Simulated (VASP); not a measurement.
Crystal: EuMn2P2.

```xyz
5
Lattice="4.1430 0.0000 0.0000 -2.0715 3.5879 0.0000 0.0000 0.0000 7.0340" Properties=species:S:1:pos:R:3 pbc="T T T"
Eu    0.0000    0.0000    0.0000
Mn    2.0715    1.1960    2.6729
Mn    0.0000    2.3920    4.3611
P     2.0715    1.1960    5.2052
P     0.0000    2.3920    1.8288
```

* Program: VASP 6.6.1
* Task: single point
* Functional: PBE
* Potentials or basis: VASP PAW PBE potentials, release 64 (Eu, Mn_pv, P)
* Cutoff: 520 eV
* k mesh: 8 × 8 × 4
* Occupations: fermi-dirac, width 0.05 eV
* Spin: collinear spin, ferromagnetic start
* Starting moments: [7.0, 4.0, 4.0, 0.0, 0.0] μB

On this cell: pressure -8.6 GPa; largest force 0.908 eV/Å; net moment 13.85 μB per cell; site moments Eu +6.49; Mn +3.37; P -0.10 μB; band gap on the k mesh none (metal or under the smearing width).

The same run follows on a disturbed copy (atoms moved at random, drawn with an rms of 0.05 Å):

```
CELL_PARAMETERS angstrom
4.14300 0.00000 0.00000
-2.07150 3.58794 0.00000
0.00000 0.00000 7.03400
ATOMIC_POSITIONS crystal
Eu 0.99887 0.99890 0.99645
Mn 0.67540 0.34792 0.38626
Mn 0.33242 0.66883 0.61590
P 0.65277 0.32945 0.74028
P 0.32170 0.66872 0.26740
```

Task: What changes?

Result: The energy (extrapolated to zero smearing) moves by -5.9 meV/atom; pressure -9.0 GPa; largest force 1.051 eV/Å; net moment 13.53 μB per cell; site moments Eu +6.49; Mn +3.23; P -0.11 μB; band gap on the k mesh none (metal or under the smearing width).

Forces on the atoms (eV/Å):
```
Eu  -0.156  0.003  0.171
Mn  -0.176 -0.125 -0.010
Mn  -0.141 -0.083  0.139
P    0.225  0.134 -1.017
P    0.248  0.071  0.716
```

Stress tensor (GPa, compression positive):
```
-9.09  0.08 -0.14
 0.08 -9.14 -0.12
-0.14 -0.12 -8.87
```

Caveats: spin-orbit coupling is left out, which moves the levels of the heavy elements; without U or exact exchange the f levels are misplaced, which can close gaps and shift moments and volumes; only a ferromagnetic start was run, and an antiferromagnetic order may lie lower in energy.

Cost: of two timed runs behind this (PBE single point; inputs of 5 atoms), the shorter took 11 min of wall time and the longer 42 min, on one MPI rank of Intel Xeon Platinum 8375C (Ice Lake). Launch command: `mpirun -np 1 vasp_std > vasp.out`. The hosts were shared, so the times are rough.
